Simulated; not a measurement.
# Energy ranking of HfTe3 structures

Theory: DFT PBE, scalar-relativistic, plane waves, PAW. Settings: cutoff 420 eV, Γ-centred meshes no coarser than 0.19 Å⁻¹ for metals and 0.3 Å⁻¹ for insulators (2π included), Gaussian smearing.

All energies are static (0 K, no zero-point motion). Larger cells and other orderings weren't all tried, so the list isn't exhaustive. The k mesh leaves about 4 meV/atom of noise in metals. Weakly bound directions are ill-defined at this level, which has no dispersion term (HfTe3 P2_1/m). Spin–orbit coupling is left out. No run is spin-polarised.

| # | started from | space group | atoms | V (Å³/atom) | ΔE (meV/atom) | gap on mesh (eV) |
| --- | --- | --- | --- | --- | --- | --- |
| 1 | database cell | P2_1/m (No. 11) | 8 | 30.8 | 0 | 0.00 |
| 2 | Na3As type | P6_3/mmc (No. 194) | 8 | 27.2 | 382 | 0.00 |
| 3 | BiF3 (D0_3) type | Fm-3m (No. 225) | 4 | 25.5 | 634 | 0.00 |
| 4 | Cu3Au (L1_2) type | Pm-3m (No. 221) | 4 | 26.6 | 953 | 0.00 |

The lowest structure: Space group P2_1/m (No. 11), monoclinic, a = 5.954 Å, b = 3.914 Å, c = 10.594 Å, β = 93.8°. Hf has 6 Te at 2.95–2.96 Å and 2 Te at 3.20 Å; around Te on Wyckoff site e (2 atoms of the primitive cell) lie 1 Te at 2.89 Å, 2 Hf at 2.95 Å and 1 Te at 3.06 Å; Te on Wyckoff site e (2 atoms of the primitive cell) is coordinated by 2 Hf at 2.96 Å and 2 Hf at 3.20 Å; Te on Wyckoff site e (2 atoms of the primitive cell) is coordinated by 1 Te at 2.89 Å, 2 Hf at 2.95 Å and 1 Te at 3.06 Å. Its energy against the elements is -0.62 eV/atom. The zero of energy is the lowest elemental structures computed at the same level; no fitted shifts are applied.

Space group P2_1/m (No. 11). a = 5.954 Å, b = 3.914 Å, c = 10.594 Å, α = 90.00°, β = 93.75°, γ = 90.00°
```json
{"atom": "Hf", "site": "2e", "symmetry": "m", "x": "0.2690", "y": "0.7500", "z": "0.1610"}
{"atom": "Te", "site": "2e", "symmetry": "m", "x": "0.4697", "y": "0.7500", "z": "0.6813"}
{"atom": "Te", "site": "2e", "symmetry": "m", "x": "0.7560", "y": "0.7500", "z": "0.0495"}
{"atom": "Te", "site": "2e", "symmetry": "m", "x": "0.9548", "y": "0.7500", "z": "0.6806"}
```

The second: Space group P6_3/mmc (No. 194), hexagonal, a = 5.153 Å, c = 9.480 Å. Hf is coordinated by 3 Te at 2.97 Å, 2 Te at 3.15 Å and 6 Te at 3.37 Å; around Te on Wyckoff site b (2 atoms of the primitive cell) lie 3 Hf at 2.97 Å and 6 Te at 3.37 Å; Te on Wyckoff site f (4 atoms of the primitive cell) is coordinated by 1 Hf at 3.15 Å, 1 Te at 3.17 Å, 6 Te at 3.36–3.37 Å and 3 Hf at 3.37 Å.

Run times: 8 of the runs behind this (inputs of 2 to 8 atoms) took 10 s to 8.4 min of wall time each (median 32 s), on 1 to 8 threads of various Intel Xeon processors (where recorded). Launch command of the longest: `dft run input.yaml --threads 1 --pin off --max-ram 2560MiB --backend cpu --events-out ev --progress --plain --runs-dir out`. Some hosts were shared, so the times are rough. The program was a development build.
